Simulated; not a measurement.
Property card for HgO

Theory: DFT PBE+D3(BJ), scalar-relativistic, plane waves, PAW.

Cutoff 420 eV; k points 18×18×18 on the computed 2-atom cell (Γ-centred); Gaussian smearing, width 0.10 eV; no spin polarisation.

The structure is relaxed at this level of theory with its symmetry kept. This rock-salt form isn't the usual stable structure of the compound.

```
Hg O
1.0
    -1.70833    2.49066    1.70862
     1.70833   -2.49066    1.70862
     1.70833    2.49066   -1.70862
Hg O
1 1
Direct
  0.08501 0.08501 0.00000
  0.58499 0.08499 0.50000
```

(1) Density of states at the Fermi level?

(2) Löwdin character within 0.5 eV of the Fermi level?

(3) Bulk modulus?

(4) Its pressure derivative?

(5) Bader charges (e)?

Spin-orbit coupling is left out, which matters for the bands of heavy elements.

## Answers

(1) 0.57 states/eV per cell.

(2) O 2p 75 %, Hg 5d 19 %.

(3) 111 GPa.

(4) 6.7.

(5) Hg (1 in the cell) 0.93, O (1 in the cell) -0.93.

Timing: 9 of the runs behind this (inputs of 2 atoms) needed 47 s to 3.1 min of wall time each (median 2.1 min), on one thread of Arm Neoverse V2. The hosts were shared, so the times are rough. The program was a development build.
